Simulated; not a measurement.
The system is TaO2.

```
Ta O
1.0
     5.00715    0.00000    0.00000
     0.00000    5.00715    0.00000
     0.00000    0.00000    2.87610
Ta O
2 4
Direct
  0.50000 0.50000 0.00000
  0.00000 0.00000 0.50000
  0.78528 0.78528 0.00000
  0.21472 0.21472 0.00000
  0.28528 0.71472 0.50000
  0.71472 0.28528 0.50000
```

The cell comes from a database or a generator and needn't be the stable form of this composition.

Base run:

- Program: an electronic-structure code
- Functional: PBEsol
- Potentials or basis: built-in PAW
- Cutoff: 420 eV (not typed: the program's choice for these potentials)
- k mesh: 6 × 6 × 9
- Occupations: fermi-dirac, width 0.05 eV
- Spin: no spin polarisation
- Hubbard terms: Ta d U = 4 eV

Its results: band gap on the k mesh none (metal or under the smearing width); pressure -3.9 GPa; largest force 0.145 eV/Å.

**Question.** The run is repeated on the same cell with these changes: hubbard terms from Ta d U = 4 eV to Ta d U = 8 eV. What comes out?

**Answer.** Band gap on the k mesh none (metal or under the smearing width); pressure 0.2 GPa; largest force 0.065 eV/Å.

Caveats: spin-orbit coupling is left out, which moves the levels of the heavy elements; U without spin polarisation on a metal has little footing; the PAW data sets come from PBE, with cores solved anew for the run's functional, which leaves a small shift of forces and pressure.

Time and hardware: of two timed runs behind this (PBEsol+U band structure; inputs of 6 atoms), the shorter took 11 s of wall time and the longer 14 s, on 2 threads of Arm Neoverse V1. Launch command: `dft run input.yaml --threads 2 --pin off --max-ram 5632MiB --backend cpu --events-out ev --progress --plain --runs-dir out`. The hosts were shared, so the times are rough. The program was a development build.
